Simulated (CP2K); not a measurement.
TaRu in CP2K: the effect of functional

Crystal: TaRu.

```
Ta Ru
1.0
     3.18700    0.00000    0.00000
     0.00000    3.18700    0.00000
     0.00000    0.00000    3.18700
Ta Ru
1 1
Direct
  0.50000 0.50000 0.50000
  0.00000 0.00000 0.00000
```

Alike in all runs:

```yaml
Program: CP2K 2026.2
Potentials_or_basis: POTENTIAL_UZH Ta GTH-PBE-q13, Ru GTH-PBE-q16; TZVP-MOLOPT-PBE-GTH basis
Density_cutoff: 9184 eV
k_mesh: 8 × 8 × 8
Occupations: fermi-dirac, width 0.05 eV
Spin: no spin polarisation
```

| functional | pressure (GPa) |
| --- | --- |
| LDA | -13.9 |
| PBEsol | ? |
| AM05 | -11.1 |
| WC | -8.8 |
| HLE16 | -49.1 |
| HLE17 | -28.5 |

What does the run with functional PBEsol give?

Pressure -10.1 GPa.

Caveats: the potentials were made for another functional, which shifts forces and pressure; the basis of atomic orbitals isn't converged, which shifts pressures, moduli and gaps; the potentials were made for a functional far from this one (some runs); the cell as given lies far from equilibrium (some runs).

Runs at the PBE level aren't shown here.

Run times: 6 timed runs behind this (inputs of 2 atoms) took 63 s to 2.6 min of wall time each (median 67 s), on one thread of Intel Xeon Platinum 8488C (Sapphire Rapids). Of these: WC single point, 63 s; HLE17 band structure, 2.6 min. Each time covers all that its run computed. The hosts were shared with other jobs.
